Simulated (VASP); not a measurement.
# In2Pt: single point with PBEsol

The system is In2Pt.

```xyz
3
Lattice="0.0000 3.1820 3.1820 3.1820 0.0000 3.1820 3.1820 3.1820 0.0000" Properties=species:S:1:pos:R:3 pbc="T T T"
In    1.5910    1.5910    1.5910
In    4.7730    4.7730    4.7730
Pt    0.0000    0.0000    0.0000
```

```
Program                : VASP 6.6.1
Task                   : single point
Functional             : PBEsol
Potentials or basis    : VASP PAW PBE potentials, release 64 (In_d, Pt)
Cutoff                 : 520 eV
k mesh                 : 6 × 6 × 6
Occupations            : gaussian, width 0.1 eV
Spin                   : no spin polarisation
Dipole correction      : no
Further INCAR settings : ALGO = Fast; EDIFF = 1e-06; NBANDS = 25
```

The pressure is 0.5 GPa. The band gap on the k mesh is none (metal or under the smearing width).

Levels at points of the mesh, in eV from the Fermi level:
```tsv
k point	band 15	band 16	band 17	band 18	band 19	band 20	band 21	band 22
(0.00, 0.00, 0.00)	-2.82	-2.82	1.06	4.48	4.48	4.48	4.79	4.79
(0.50, 0.00, 0.00)	-3.00	-2.82	-2.82	1.50	1.50	3.28	3.47	4.88
(0.50, 0.50, 0.00)	-3.04	-2.85	-2.53	-1.54	-1.54	1.59	3.54	10.20
```

Run time: 35 s on 1 thread of Intel(R) Xeon(R) Platinum 8488C (Sapphire Rapids), on a shared host, peak memory 0.21 GiB.

Caveat: the PAW data sets were made with another functional, which shifts forces and pressure a little. Spin-orbit coupling is left out, which matters for the levels of Pt.
